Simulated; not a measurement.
input.yaml

```yaml
crystal:
  lattice:
    - [4.0, 0.0, 0.0]
    - [0.0, 4.0, 0.0]
    - [0.0, 0.0, 4.0]
  atoms:
    - { symbol: K, position: [0.0, 0.0, 0.0] }
    - { symbol: Ni, position: [0.5, 0.5, 0.5], spin: 1.85 }
    - { symbol: F, position: [0.5, 0.5, 0.0] }
    - { symbol: F, position: [0.0, 0.5, 0.5] }
    - { symbol: F, position: [0.5, 0.0, 0.5] }
basis:
  ecutwfc: 420
kpoints:
  mp_grid: { grid: [8, 8, 8] }
hamiltonian:
  xc: pbe
scf:
  occupations: { method: gaussian, width: 0.02 }
output:
  forces: true
  stress: true
  eigenvalues: true
  populations: true
  write_density: true
  write_potential: true
  elf: true
  volumetric_format: npy
magnetization:
  spin_polarized: true
relax:
  adjacent_minimum: "off"
  f_tol: 0.005
  max_steps: 80
  cell: { stress_tol: 0.05 }
```

Command:
```bash
dft run input.yaml --threads 1 --pin off --max-ram 2560MiB --backend cpu --events-out ev --progress --plain --runs-dir out
```

Theory: DFT PBE, scalar-relativistic, plane waves, PAW.

Abridged output (final results; tables in files aren't shown):

```
SCF 8 converged in 8 iterations: F = -9805.113307 eV  dr2 = 8.30e-13
SCF converged after 8 iterations
Magnetization: 2.0000 μB (25.0000 up, 23.0000 down)
Absolute magnetization: 2.0286 μB (∫|ρ↑−ρ↓|, with the PAW one-centre terms)
Spin contamination: 0.0015 ħ² per cell (⟨S²⟩ above its minimum at these occupations)
Per-site moments (μB) at R_I (Å): [(-0.00070920, 1.18998728), (1.69151131, 0.84144807), (0.07974710, 0.84144807), (0.07974710, 0.84144807), (0.07974710, 0.84144807)]
Free energy (F): -9805.113307 eV
Harris-Foulkes:  -9805.113307 eV  (|F-HF|=1.82e-12)
Internal energy: -9805.113307 eV  (E = F + TS)
E sigma→0 (E₀):  -9805.113307 eV
Fermi energy:    6.013256 eV
--- Per-component energies (eV) ---
  E_band       = -655.823703
  E_kinetic    = 1147.170890
  E_local      = -7284.451178  (includes V_loc(G=0)·N_el)
  E_nonlocal   = 877.703509
  E_hartree    = 2969.043474
  E_xc         = -456.380480
  E_vxc        = -576.951804  (∫ρ·V_xc dr)
  E_paw        = -3016.889745  (= ΣΔE_a)
  E_vpaw       = -757.389425  (= ΣTr[D̂ρ^β])
  E_aug_tail   = 0.007315  (compensation charges beyond the density's cutoff)
  E_ewald      = -4041.317092
  E_smearing   =  0.000000  (= −TS)
--- Forces (eV/Å), atoms counted from 1 ---
  atom   1  K      0.00000000     0.00000000     0.00000000
  atom   2  Ni     0.00000000     0.00000000     0.00000000
  atom   3  F      0.00000000     0.00000000     0.00000000
  atom   4  F      0.00000000     0.00000000     0.00000000
  atom   5  F      0.00000000     0.00000000     0.00000000
--- Stress (GPa, compression-positive) ---
        0.018620       0.000000       0.000000
        0.000000       0.018620       0.000000
        0.000000       0.000000       0.018620
  P = ⅓ Tr σ = 0.0186 GPa (0.186 kbar)
--- Band table (eV; the first three rows and the last of 70) ---
  k-point 0 ↑: bands = ["-98.5532", "-58.9296", "-58.9296", "-58.9296", "-22.4439", "-16.9810", "-16.4342", "-16.4342", "-5.9257", "-5.9257", "-5.9257", "0.5716", "0.5716", "0.5716", "2.5309", "2.5309", "2.5309", "2.6900", "2.6900", "2.6900", "3.1287", "3.1287", "3.7919", "3.7919", "3.7919", "9.2425", "13.3687", "13.3687", "14.9160", "15.6966"]
  k-point 1 ↑: bands = ["-98.5532", "-58.9296", "-58.9296", "-58.9296", "-22.4410", "-16.9638", "-16.4472", "-16.4332", "-5.9263", "-5.9198", "-5.9198", "0.3906", "0.5865", "0.5865", "2.3962", "2.4296", "2.4296", "2.5015", "2.6420", "2.6420", "3.1289", "3.4969", "3.7933", "3.9214", "3.9214", "9.5229", "13.4920", "13.5034", "14.9997", "15.6961"]
  k-point 2 ↑: bands = ["-98.5532", "-58.9297", "-58.9296", "-58.9296", "-22.4341", "-16.9188", "-16.4821", "-16.4311", "-5.9277", "-5.9055", "-5.9055", "0.0019", "0.6269", "0.6269", "2.0727", "2.1823", "2.1823", "2.4308", "2.5921", "2.5921", "3.1295", "3.7965", "3.9562", "4.1669", "4.1669", "10.2815", "13.6914", "13.8000", "15.3238", "15.6929"]
  k-point 34 ↓: bands = ["-96.3345", "-56.7644", "-56.7644", "-56.7644", "-22.4009", "-16.3949", "-16.3949", "-16.3949", "-6.0724", "-6.0724", "-6.0724", "-0.9536", "0.9307", "0.9307", "1.2468", "1.2468", "1.2468", "3.1566", "3.1566", "3.1566", "5.5713", "5.5713", "5.5713", "8.2018", "8.2018", "13.3558", "13.3558", "13.3558", "16.2125", "16.7722"]
--- Relaxed structure (6 steps of the walk, 6 accepted, 2 SCFs on fresh bases) ---
  F+E_penalty+E_count = -9805.11330699 eV   max|allowed force component| = 3.198e-29 eV/Å   (the final SCF, on the basis selected at the relaxed cell)
  cell:  # Å, volume = 67.9047 Å³
    - [4.07974824, 0.0, 0.0]
    - [0.0, 4.07974824, 0.0]
    - [0.0, 0.0, 4.07974824]
  atoms:
    - { symbol: K, position: [0.0, 0.0, 0.0] }
    - { symbol: Ni, position: [0.5, 0.5, 0.5] }
    - { symbol: F, position: [0.5, 0.5, 0.0] }
    - { symbol: F, position: [0.0, 0.5, 0.5] }
    - { symbol: F, position: [0.5, 0.0, 0.5] }
--- Löwdin populations: 5 sites ---
  site symbol q [e]    m [muB]
     0      K      8.1844    -0.0009
     1     Ni     16.6686     1.7074
     2      F      7.6620     0.0967
     3      F      7.6620     0.0967
     4      F      7.6620     0.0967
  spilling = 0.003357 (of n_electrons = 48.000000)
```

The relaxation met its thresholds.

Time: 110 s on 1 thread of AMD EPYC 7R43 64-Core Processor (Zen 3), with other jobs on the host, peak memory 0.46 GiB.

The cell holds one magnetic atom, so it can only be ferromagnetic; an antiferromagnetic order may lie lower.